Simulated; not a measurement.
# TiGa3: levels along high-symmetry lines

```
CELL_PARAMETERS angstrom
-1.89450 1.89450 4.36700
1.89450 -1.89450 4.36700
1.89450 1.89450 -4.36700
ATOMIC_POSITIONS crystal
Ti 0.00000 0.00000 0.00000
Ga 0.50000 0.50000 0.00000
Ga 0.75000 0.25000 0.50000
Ga 0.25000 0.75000 0.50000
```

Atoms are numbered in the order listed.

Conventional cell: a = 3.789 Å, b = 3.789 Å, c = 8.734 Å, α = 90.00°, β = 90.00°, γ = 90.00°. Ti (atom 1) has 12 Ga at 2.68 to 2.89 Å as nearest neighbours. Ga (atom 2) is surrounded by 4 Ti at 2.68 Å and 8 Ga at 2.89 Å. Around Ga (atom 3) lie 8 Ga at 2.68 to 2.89 Å and 4 Ti at 2.89 Å.

The cell is COD entry 1522707, as deposited and not checked against the literature; nothing was relaxed.

Spin polarisation is left out, and whether a magnetic state lies lower isn't shown here.

All numbers below come from DFT, PBE, all-electron LAPW, scalar-relativistic.

The runs use a Γ-centred 14×14×14 k mesh, Fermi–Dirac smearing of 0.05 eV, basis error target 0.5 meV/atom, no spin polarisation.

Points in fractions of the reciprocal vectors of this cell: Γ (0, 0, 0), X (0, 0, 0.5), P (0.25, 0.25, 0.25), N (0, 0.5, 0), M (0.5, 0.5, -0.5), S (0.297, 0.703, -0.297), S0 (-0.297, 0.297, 0.297). The path joins them by straight lines in the order Γ–X–P–N–Γ–M–S–S0–Γ; legs that retrace an earlier one aren't tabulated. Energies are in eV from the Fermi level.

Task: Metal or insulator at this level of theory?

Result: No gap opens: metallic or semimetallic.

Task: Tabulate bands 33 to 40, counted from the lowest band of the run, along the path.

Result: 
```json
{"k (1/Å)": "0.00", "point": "Γ", "band 33": "-3.93", "band 34": "-3.14", "band 35": "-1.27", "band 36": "-1.27", "band 37": "-1.18", "band 38": "0.45", "band 39": "1.09", "band 40": "2.10"}
{"k (1/Å)": "0.29", "point": "", "band 33": "-3.72", "band 34": "-3.18", "band 35": "-2.68", "band 36": "-1.59", "band 37": "-1.35", "band 38": "-0.26", "band 39": "1.85", "band 40": "2.26"}
{"k (1/Å)": "0.59", "point": "", "band 33": "-4.12", "band 34": "-3.56", "band 35": "-3.45", "band 36": "-2.30", "band 37": "-1.54", "band 38": "-1.40", "band 39": "2.13", "band 40": "2.18"}
{"k (1/Å)": "0.88", "point": "", "band 33": "-4.98", "band 34": "-4.58", "band 35": "-3.89", "band 36": "-2.81", "band 37": "-1.86", "band 38": "-1.20", "band 39": "1.11", "band 40": "1.89"}
{"k (1/Å)": "1.17", "point": "X", "band 33": "-5.97", "band 34": "-5.26", "band 35": "-4.09", "band 36": "-2.99", "band 37": "-2.50", "band 38": "-1.05", "band 39": "1.76", "band 40": "1.94"}
{"k (1/Å)": "1.26", "point": "", "band 33": "-5.95", "band 34": "-5.30", "band 35": "-4.17", "band 36": "-2.91", "band 37": "-2.37", "band 38": "-1.13", "band 39": "1.76", "band 40": "1.90"}
{"k (1/Å)": "1.35", "point": "", "band 33": "-5.89", "band 34": "-5.41", "band 35": "-4.33", "band 36": "-2.70", "band 37": "-2.08", "band 38": "-1.36", "band 39": "1.75", "band 40": "1.76"}
{"k (1/Å)": "1.44", "point": "", "band 33": "-5.80", "band 34": "-5.54", "band 35": "-4.47", "band 36": "-2.39", "band 37": "-1.79", "band 38": "-1.68", "band 39": "1.50", "band 40": "1.76"}
{"k (1/Å)": "1.53", "point": "P", "band 33": "-5.68", "band 34": "-5.68", "band 35": "-4.52", "band 36": "-2.04", "band 37": "-2.04", "band 38": "-1.66", "band 39": "1.37", "band 40": "1.76"}
{"k (1/Å)": "1.74", "point": "", "band 33": "-6.42", "band 34": "-5.02", "band 35": "-3.61", "band 36": "-2.30", "band 37": "-2.27", "band 38": "-1.16", "band 39": "1.25", "band 40": "1.75"}
{"k (1/Å)": "1.95", "point": "", "band 33": "-7.25", "band 34": "-4.27", "band 35": "-3.28", "band 36": "-2.20", "band 37": "-1.63", "band 38": "-0.43", "band 39": "0.99", "band 40": "1.72"}
{"k (1/Å)": "2.15", "point": "", "band 33": "-7.78", "band 34": "-4.03", "band 35": "-3.67", "band 36": "-1.55", "band 37": "-0.51", "band 38": "0.24", "band 39": "1.44", "band 40": "1.67"}
{"k (1/Å)": "2.36", "point": "N", "band 33": "-7.96", "band 34": "-4.02", "band 35": "-3.83", "band 36": "-1.17", "band 37": "-0.30", "band 38": "0.53", "band 39": "1.62", "band 40": "2.63"}
{"k (1/Å)": "2.59", "point": "", "band 33": "-6.61", "band 34": "-4.22", "band 35": "-3.25", "band 36": "-1.04", "band 37": "-0.54", "band 38": "0.21", "band 39": "1.40", "band 40": "2.38"}
{"k (1/Å)": "2.81", "point": "", "band 33": "-5.13", "band 34": "-3.89", "band 35": "-2.42", "band 36": "-1.21", "band 37": "-0.89", "band 38": "-0.07", "band 39": "1.15", "band 40": "2.17"}
{"k (1/Å)": "3.04", "point": "", "band 33": "-4.35", "band 34": "-2.80", "band 35": "-2.21", "band 36": "-1.36", "band 37": "-1.14", "band 38": "0.47", "band 39": "1.34", "band 40": "1.61"}
{"k (1/Å)": "3.27", "point": "Γ", "band 33": "-3.93", "band 34": "-3.14", "band 35": "-1.27", "band 36": "-1.27", "band 37": "-1.18", "band 38": "0.45", "band 39": "1.09", "band 40": "2.10"}
{"k (1/Å)": "3.45", "point": "", "band 33": "-5.19", "band 34": "-1.89", "band 35": "-1.40", "band 36": "-1.27", "band 37": "-1.27", "band 38": "0.85", "band 39": "1.09", "band 40": "1.84"}
{"k (1/Å)": "3.62", "point": "", "band 33": "-6.65", "band 34": "-1.75", "band 35": "-1.24", "band 36": "-1.24", "band 37": "-0.67", "band 38": "1.10", "band 39": "1.40", "band 40": "1.40"}
{"k (1/Å)": "3.80", "point": "", "band 33": "-7.90", "band 34": "-2.00", "band 35": "-1.20", "band 36": "-1.20", "band 37": "-0.18", "band 38": "1.04", "band 39": "1.04", "band 40": "1.11"}
{"k (1/Å)": "3.98", "point": "M", "band 33": "-8.59", "band 34": "-2.08", "band 35": "-1.18", "band 36": "-1.18", "band 37": "-0.10", "band 38": "0.90", "band 39": "0.90", "band 40": "1.11"}
{"k (1/Å)": "4.15", "point": "", "band 33": "-8.48", "band 34": "-3.00", "band 35": "-1.17", "band 36": "-0.95", "band 37": "0.28", "band 38": "0.76", "band 39": "0.90", "band 40": "1.12"}
{"k (1/Å)": "4.32", "point": "", "band 33": "-8.15", "band 34": "-4.45", "band 35": "-1.16", "band 36": "-0.71", "band 37": "0.38", "band 38": "0.78", "band 39": "0.88", "band 40": "1.26"}
{"k (1/Å)": "4.49", "point": "", "band 33": "-7.72", "band 34": "-5.77", "band 35": "-1.19", "band 36": "-0.55", "band 37": "-0.12", "band 38": "0.80", "band 39": "1.14", "band 40": "1.65"}
{"k (1/Å)": "4.66", "point": "S", "band 33": "-7.83", "band 34": "-6.21", "band 35": "-1.19", "band 36": "-0.84", "band 37": "-0.66", "band 38": "0.63", "band 39": "1.37", "band 40": "1.57"}
{"k (1/Å)": "4.85", "point": "", "band 33": "-7.90", "band 34": "-5.43", "band 35": "-2.21", "band 36": "-1.18", "band 37": "-0.40", "band 38": "0.54", "band 39": "1.56", "band 40": "2.03"}
{"k (1/Å)": "5.05", "point": "", "band 33": "-7.96", "band 34": "-4.02", "band 35": "-3.83", "band 36": "-1.17", "band 37": "-0.30", "band 38": "0.53", "band 39": "1.62", "band 40": "2.63"}
{"k (1/Å)": "5.25", "point": "", "band 33": "-7.90", "band 34": "-5.43", "band 35": "-2.21", "band 36": "-1.18", "band 37": "-0.40", "band 38": "0.54", "band 39": "1.56", "band 40": "2.03"}
{"k (1/Å)": "5.44", "point": "S0", "band 33": "-7.83", "band 34": "-6.21", "band 35": "-1.19", "band 36": "-0.84", "band 37": "-0.66", "band 38": "0.63", "band 39": "1.37", "band 40": "1.57"}
{"k (1/Å)": "5.69", "point": "", "band 33": "-6.80", "band 34": "-5.04", "band 35": "-1.86", "band 36": "-1.47", "band 37": "-1.02", "band 38": "0.13", "band 39": "1.59", "band 40": "2.11"}
{"k (1/Å)": "5.93", "point": "", "band 33": "-5.06", "band 34": "-3.73", "band 35": "-2.46", "band 36": "-2.16", "band 37": "-0.54", "band 38": "-0.53", "band 39": "1.32", "band 40": "2.10"}
{"k (1/Å)": "6.18", "point": "", "band 33": "-3.78", "band 34": "-3.38", "band 35": "-2.32", "band 36": "-1.59", "band 37": "-1.08", "band 38": "0.30", "band 39": "1.45", "band 40": "1.64"}
{"k (1/Å)": "6.43", "point": "Γ", "band 33": "-3.93", "band 34": "-3.14", "band 35": "-1.27", "band 36": "-1.27", "band 37": "-1.18", "band 38": "0.45", "band 39": "1.09", "band 40": "2.10"}
```

Run time: the run behind this (4 atoms in its input) took 3.5 min (wall time) on one thread (processor not recorded). The program was a development build.
